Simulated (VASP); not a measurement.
The system is CsMg3.

```
Cs Mg
1.0
     3.75260    0.00000    0.00000
     0.00000    4.90076    0.00000
     0.00000    0.00000    8.43452
Cs Mg
1 3
Direct
  0.50000 0.00000 0.13759
  0.50000 0.50000 0.74904
  0.00000 0.50000 0.44918
  0.00000 0.00000 0.66419
```

The cell comes from a database or a generator and needn't be the stable form of this composition.

| Item | Value |
| --- | --- |
| Program | VASP 6.6.1 |
| Task | single point |
| Functional | PBE |
| Potentials or basis | VASP PAW PBE potentials, release 64 (Cs_sv, Mg) |
| Cutoff | 520 eV |
| k mesh | 7 × 6 × 3 |
| Occupations | fermi-dirac, width 0.05 eV |
| Spin | no spin polarisation |

On this cell: pressure 0.0 GPa; largest force 0.075 eV/Å; band gap on the k mesh none (metal or under the smearing width).

The same run follows on a disturbed copy (atoms moved at random, drawn with an rms of 0.05 Å):

```
Cs Mg
1.0
     3.75260    0.00000    0.00000
     0.00000    4.90076    0.00000
     0.00000    0.00000    8.43452
Cs Mg
1 3
Direct
  0.49361 0.00577 0.13642
  0.50258 0.49906 0.74613
  0.00279 0.49678 0.45057
  0.00585 0.00411 0.66298
```

Problem. What changes?

Solution. The energy (extrapolated to zero smearing) moves by +0.6 meV/atom; pressure 0.1 GPa; largest force 0.137 eV/Å; band gap on the k mesh none (metal or under the smearing width).

Forces in eV/Å, atoms in the order of the input:
```
Cs   0.009 -0.028  0.001
Mg   0.016  0.054 -0.021
Mg  -0.011  0.078 -0.069
Mg  -0.014 -0.104  0.089
```

Stress tensor (GPa, compression positive):
```
-0.46  0.00 -0.02
 0.00  0.58 -0.03
-0.02 -0.03  0.11
```

Of two timed runs behind this (PBE single point; inputs of 4 atoms), the shorter took 1.8 min of wall time and the longer 3.3 min, on one MPI rank of Intel Xeon Platinum 8175M (Skylake/Cascade Lake). Launch command: `mpirun -np 1 vasp_std > vasp.out`. The hosts were shared, so the times are rough.
